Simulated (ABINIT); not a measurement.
Crystal: BeB2.

```
B Be
1.0
     2.92969    0.00000    0.00000
    -1.46485    2.53719    0.00000
     0.00000    0.00000    2.87733
B Be
2 1
Direct
  0.66667 0.33333 0.50000
  0.33333 0.66667 0.50000
  0.00000 0.00000 0.00000
```

The cell comes from a database or a generator and needn't be the stable form of this composition.

```yaml
Program: ABINIT 10.8.3 (patched build)
Task: single point
Functional: PBE
Potentials_or_basis: JTH PAW PBE v2.0
Cutoff: 517 eV
k_mesh: 10 × 10 × 9
Occupations: fermi-dirac, width 0.05 eV
Spin: no spin polarisation
```

On this cell: pressure -0.4 GPa; largest force under 0.003 eV/Å; band gap on the k mesh none (metal or under the smearing width).

The same run follows on a disturbed copy (atoms moved at random, drawn with an rms of 0.05 Å):

```
B Be
1.0
     2.92969    0.00000    0.00000
    -1.46485    2.53719    0.00000
     0.00000    0.00000    2.87733
B Be
2 1
Direct
  0.65320 0.31093 0.48612
  0.32251 0.67472 0.49864
  0.99713 0.97803 0.01187
```

What does the disturbed cell give?

The energy (extrapolated to zero smearing) moves by +22.0 meV/atom; pressure 0.8 GPa; largest force 1.575 eV/Å; band gap on the k mesh none (metal or under the smearing width).

Forces on the atoms (eV/Å):
```
B   -0.360  1.392  0.300
B    0.495 -1.476 -0.242
Be  -0.135  0.084 -0.058
```

Stress tensor (GPa, compression positive):
```
-5.50  2.21  0.53
 2.21  8.04 -0.55
 0.53 -0.55 -0.06
```

Caveats: the atomic spheres overlap.

Time and hardware: of two timed runs behind this (PBE single point; inputs of 3 atoms), the shorter needed 11 s of wall time and the longer 57 s, on one thread of Arm Neoverse V1. Launch command: `abinit run.abi > log 2>&1`. The hosts were shared with other jobs.
